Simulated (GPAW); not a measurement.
## TiO: relaxation of cell and atoms with PBEsol

TiO:

```
CELL_PARAMETERS angstrom
4.08667 0.00000 0.00000
0.00000 4.08667 0.00000
0.00000 0.00000 4.08667
ATOMIC_POSITIONS crystal
Ti 0.50000 0.00000 0.50000
Ti 0.00000 0.50000 0.50000
Ti 0.50000 0.50000 0.00000
O 0.00000 0.00000 0.50000
O 0.50000 0.00000 0.00000
O 0.00000 0.50000 0.00000
```

The cell comes from a database or a generator and needn't be the stable form of this composition.

| Property | Result |
| --- | --- |
| Program | GPAW 26.7.0 |
| Task | relaxation of cell and atoms |
| Functional | PBEsol |
| Potentials or basis | PAW data sets generated in the run's folder for this functional |
| Cutoff | 800 eV |
| Basis | pw |
| k mesh | 5 × 5 × 5 |
| Occupations | fermi-dirac, width 0.05 eV |
| Spin | no spin polarisation |
| Target pressure | 20 GPa |
| Maxiter | 150 |
| Optimizer | BFGS |
| Fmax | 0.02 eV/Å |
| Max steps | 60 |
| Target pressure | 20 GPa |
| Convergence | density=1e-05 forces=0.0001 |

```json
{
 "Relaxed volume": "10.20 Å³/atom",
 "Relaxed cell": "a = 3.941 Å, b = 3.941 Å, c = 3.941 Å, α = 90.00°, β = 90.00°, γ = 90.00°",
 "Space group after relaxing (to 0.05 Å)": "Pm-3m (No. 221)",
 "Energy change on relaxing (the enthalpy is what falls)": "+39.8 meV/atom",
 "Ionic steps": "4",
 "Pressure after relaxing": "19.9 GPa",
 "Band gap on the k mesh": "none (metal or under the smearing width)"
}
```

The path:
| step | energy change (eV) | largest force (eV/Å) | pressure (GPa) | volume (Å³) |
| --- | --- | --- | --- | --- |
| 1 | 0.0000 | 0.0000 | -7.14 | 68.25 |
| 2 | -0.0314 | 0.0000 | -4.39 | 67.32 |
| 3 | 0.2791 | 0.0000 | 21.44 | 60.91 |
| 4 | 0.2387 | 0.0000 | 19.85 | 61.22 |

Final structure:
```xyz
6
Lattice="3.9412 0.0000 0.0000 0.0000 3.9412 0.0000 0.0000 0.0000 3.9412" Properties=species:S:1:pos:R:3 pbc="T T T"
Ti    1.9706    0.0000    1.9706
Ti    0.0000    1.9706    1.9706
Ti    1.9706    1.9706    0.0000
O     0.0000    0.0000    1.9706
O     1.9706    0.0000    0.0000
O     0.0000    1.9706    0.0000
```

Levels at points of the mesh, in eV from the Fermi level:
```tsv
k point	band 25	band 26	band 27	band 28	band 29	band 30
(0.00, 0.00, 0.00)	-3.33	-1.86	-1.86	-1.86	1.39	1.39
```

It took 100 s on 1 thread of Arm Neoverse V2, with other jobs on the host, peak memory 0.25 GiB.

Caveat: the real-space grid changes only in steps as the cell moves; semilocal functionals often make such compounds metallic where correlation or magnetic order opens a gap, which also shifts bond lengths.
